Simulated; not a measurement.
Cu2Se, DFT, LDA, all-electron PAW with datasets made for the crystal, scalar-relativistic, run on 1 thread of Arm Neoverse V1 on a shared host.

The cell comes from COD entry 9008064, which wasn't checked; take it as a given geometry. It is an old determination, and later ones may differ. The listed cell was then made from it by scaling, straining or moving an atom.

Command: `dft run input.yaml --threads 1 --pin off --max-ram 4096MiB --backend cpu --events-out ev --progress --plain --runs-dir out`

```yaml
crystal:
  lattice:
    - [0.0, 2.9297010679, 2.9297010679]
    - [2.9297010679, 0.0, 2.9297010679]
    - [2.9297010679, 2.9297010679, 0.0]
  atoms:
    - { symbol: Cu, position: [0.75, 0.75, 0.75] }
    - { symbol: Cu, position: [0.5, 0.5, 0.5] }
    - { symbol: Se, position: [0.0, 0.0, 0.0] }
kpoints:
  mp_grid: { grid: [12, 12, 12] }
scf:
  occupations: { method: fermi_dirac, width: 0.05 }
hamiltonian:
  xc: lda
  pseudopotentials: { kind: all_electron, datasets: crystal }
output:
  forces: true
  stress: true
  eigenvalues: true
  efg: { contact_densities: true }
```

Q: How large is the problem that the program sets up?

A: 72 irreducible k-points, 609 plane waves at Γ, 18 bands.

Q: Estimate the wall time and the peak memory.

A: 26 s of wall time for 13 SCF iterations, with a peak of 0.65 GiB. Times on shared machines scatter by tens of per cent.

Q: And the same cell and mesh by PAW with the default files, asked for forces, stress, eigenvalues, efg, on the same hardware?

A: 15 s, peak memory 0.44 GiB.
